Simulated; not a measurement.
## RhPb: how the free axis answers a strain

RhPb, P6/mmm, a = 5.663 Å, c = 4.443 Å. The structure is a COD entry; whether it is the stable form wasn't checked. The program: PBEsol, PAW, 420 eV, Γ-centred 6×6×8 mesh on 6 atoms, Gaussian smearing 0.10 eV; no spin polarisation. Series: biaxial strain in the a-b plane, c and atoms relaxed; x is the strain in per cent. y is the change of c in per cent of 4.443 Å.

```
x (%) y (%)
 -6.0      ?
 -4.0   2.70
 -2.0   1.27
  0.0   0.00
  2.0  -1.29
  4.0  -2.56
  6.0  -3.92
```

Fit y = c1 x + c2 x² to the other rows, say what c1 measures, and predict the missing y.

Least squares on the rows shown. y = −0.6589 x + 0.001823 x². With no stress along c, c1 = −2C13/C33 = -0.659. At x = -6.0 the fit asked for gives 4.02 %. The run gave 4.49 %, so the fit is 0.47 % too low, 5.6 % of the span of the series, against an rms of 0.04 % on the fitted rows. The row lies outside the fitted range. With a term in x³ added, a fit to the same known rows predicts 4.22 %, which recovers part of the miss; the known rows don't hold the rest.

Spin–orbit coupling is left out, which can shift energies with elements as heavy as these.

Wall time of the runs with 6 atoms in the input, where recorded: PBEsol single point, 14 s on one thread of Arm Neoverse V1; PBEsol cell relaxation (6 runs), 47 to 74 s each on one thread of Intel Xeon Platinum 8259CL (Skylake/Cascade Lake). This isn't a like-for-like benchmark. The hosts were shared, so the times are rough. The program was a development build.
